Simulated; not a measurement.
**Fitting the PBEsol energy curve of TbSb**

Space group Fm-3m (No. 225). a = 6.170 Å, b = 6.170 Å, c = 6.170 Å, α = 90.00°, β = 90.00°, γ = 90.00°
```
atom  site  symmetry       x       y       z
  Tb    4b      m-3m  0.5000  0.0000  0.0000
  Sb    4a      m-3m  0.0000  0.0000  0.0000
```

The cell was scaled at fixed shape and fractions and run with an electronic-structure code, all-electron LAPW, scalar-relativistic; PBEsol, k mesh 8 × 8 × 8 on the cell of 2 atoms, fermi-dirac occupations of 0.05 eV, collinear spin, ferromagnetic start, no spin-orbit coupling. Energies are those that the program minimises, any entropy of the smearing included. For a metal such a mesh isn't converged to the digits shown. The magnetic state is the one that the start led to, which needn't be the lowest. Plain semilocal runs treat an open f shell poorly.

| V (Å³/atom) | energy over the lowest row (meV/atom) |
| --- | --- |
| 27.5990 | 13.911 |
| 28.1862 | 4.558 |
| 28.7734 | 0.074 |
| 29.3606 | 0.000 |
| 29.9479 | ? |
| 30.5351 | 11.436 |
| 31.1223 | 22.191 |

Q: Fit the third-order Birch-Murnaghan form, give V0, B0 and B′, and predict the energy left open.

A: With y = (V0/V)^(2/3), E = E0 + (9 V0 B0/16) [(y - 1)³ B′ + (y - 1)² (6 - 4y)]. Least squares through the rows shown give V0 = 29.0743 Å³/atom, E0 = -0.483 meV, B0 = 56.48 GPa (1 eV/Å³ = 160.218 GPa) and B′ = 4.04, with a largest miss of 0.006 meV. At V = 29.9479 the form with these constants gives 3.919 meV; the run gave 3.919 meV an atom.

Time and hardware: the PBEsol equation of state behind this (2 atoms in its input) took 5.4 min on 2 threads of Arm Neoverse V1. The host was shared with other jobs. The program was a development build.
